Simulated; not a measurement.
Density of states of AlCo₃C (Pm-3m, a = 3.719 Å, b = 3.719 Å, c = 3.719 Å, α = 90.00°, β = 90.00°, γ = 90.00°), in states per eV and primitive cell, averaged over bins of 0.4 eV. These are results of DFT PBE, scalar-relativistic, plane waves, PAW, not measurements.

Cutoff 420 eV; k points 10×10×10 on the computed 5-atom cell (Γ-centred); Gaussian smearing, width 0.10 eV; no spin polarisation.

The cell is relaxed at this level. The states (both spins) are summed by tetrahedra on a 15×15×15 mesh at the self-consistent density. Energies are bin centres; the table starts no lower than −8 eV and ends at 6 eV, or lower where the solved bands end.

It is a metal at this level.

```
E − E_F (eV) total Co 3d C 2p Al 3p Co 4s Al 3s
       -7.85   2.41   0.37  0.58   0.15   0.52   0.62
       -7.45   2.72   0.68  1.04   0.22   0.38   0.28
       -7.05   1.10   0.35  0.49   0.08   0.11   0.01
       -6.65   1.22   0.38  0.55   0.10   0.10   0.02
       -6.25   1.38   0.45  0.60   0.12   0.10   0.03
       -5.85   2.90   1.10  0.78   0.19   0.13   0.61
       -5.45   3.58   1.62  1.13   0.11   0.11   0.53
       -5.05   2.51   1.11  1.14   0.05   0.06   0.08
       -4.65   1.49   0.61  0.71   0.08   0.03   0.01
       -4.25   1.39   0.71  0.27   0.27   0.08   0.03
       -3.85   2.56   1.51  0.08   0.69   0.15   0.09
       -3.45   5.35   3.79  0.11   1.10   0.19   0.07
       -3.05   7.63   5.97  0.15   1.24   0.08   0.02
       -2.65   3.38   2.84  0.04   0.35   0.04   0.01
       -2.25   4.76   4.44  0.02   0.10   0.06   0.00
       -1.85   7.36   6.86  0.06   0.19   0.08   0.02
       -1.45   8.64   8.10  0.10   0.11   0.14   0.03
       -1.05   6.54   6.33  0.06   0.03   0.03   0.01
       -0.65   7.89   7.63  0.03   0.05   0.03   0.05
       -0.25   4.49   4.42  0.02   0.02   0.00   0.00
        0.15   2.52   2.14  0.15   0.17   0.02   0.00
        0.55   4.63   3.53  0.52   0.37   0.11   0.02
        0.95   2.19   1.42  0.39   0.21   0.05   0.07
        1.35   0.89   0.52  0.21   0.07   0.03   0.03
        1.75   2.04   1.04  0.53   0.10   0.19   0.13
        2.15   1.78   0.73  0.28   0.18   0.14   0.38
```

The columns after the total are the main Löwdin projections on the occupied valence shells of the potentials; 3 others are left out. The rest of the total lies in those, in shells that are empty in the free atom, which aren't projected, and between the atoms.

A ferromagnetic start lost its moments in a first run, so spin was left out; other magnetic orders weren't tried.

Whether AlCo3C exists in this form wasn't checked.

Time and hardware: 4 timed runs behind this needed 1.9 to 50 s of wall time each, on one thread (processor not recorded). For example: PBE single point, 50 s. The program was a development build.
